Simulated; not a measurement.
Stress against strain in LaCu2

```yaml
crystal:
  lattice:
    - [4.34600, 0.00000, 0.00000]
    - [-2.17300, 3.76375, 0.00000]
    - [0.00000, 0.00000, 3.80700]
  atoms:
    - { symbol: La, position: [0.00000, 0.00000, 0.00000] }
    - { symbol: Cu, position: [0.33333, 0.66667, 0.50000] }
    - { symbol: Cu, position: [0.66667, 0.33333, 0.50000] }
```

Atom numbers follow the list: La1, Cu2, Cu3.

Conventional cell: a = 4.346 Å, b = 4.346 Å, c = 3.807 Å, α = 90.00°, β = 90.00°, γ = 120.00°. Around La (atom 1) lie 12 Cu at 3.15 Å. Cu (atom 2) has 3 Cu at 2.51 Å as nearest neighbours.

The cell comes from COD entry 2310318, which wasn't checked; take it as a given geometry.

No spin–orbit coupling, which matters for the heavy atoms here.

Method: DFT, LDA, all-electron LAPW, scalar-relativistic.

The runs use a Γ-centred 11×11×11 k mesh, Fermi–Dirac smearing of 0.05 eV, basis error target 1 meV/atom, no spin polarisation.

The strain is applied along the Cartesian axes of the cell as listed (the other components stay zero). Fractional coordinates are held (clamped ions).

σ is the change of stress from the unstrained cell, whose pressure is -6.11 GPa (positive in compression); in σ tension is positive, so slopes are stress–strain coefficients at that pressure. In a metal the k mesh adds noise.

Only quantities that a quadratic follows smoothly over the whole series are listed; rougher ones are left out.

| εxx = εyy | σzz (GPa) | σxx (GPa) |
| --- | --- | --- |
| -0.0200 | -1.70 | -3.53 |
| -0.0100 | -0.80 | -1.67 |
| 0.0000 | 0.00 | 0.00 |
| 0.0200 | 1.34 | 2.82 |

Problem. Fit the series and read off the stiffness at zero strain.

Solution. Least-squares fits y = p0 + p1 x + p2 x² to the rows give σzz (GPa): p1 = 76, p2 = -450; σxx (GPa): p1 = 159, p2 = -890. So C13 + C23 = 76 GPa and C11 + C12 = 159 GPa, for these axes.

Problem. One run, at εxx = εyy = 0.0100, is withheld. Predict its row.

Solution. The fits give 0.72, 1.50; the run gave 0.71, 1.49.

Timing: 5 timed runs behind this (inputs of 3 atoms) needed 57 to 65 s of wall time each (median 60 s), on one thread of Intel Xeon 6975P-C (Granite Rapids) or Intel Xeon Platinum 8488C (Sapphire Rapids). Launch command: `dft run input.yaml --threads 1 --pin off --max-ram 4096MiB --backend cpu --events-out ev --progress --plain --runs-dir out`. The hosts were shared, and the program was a development build.
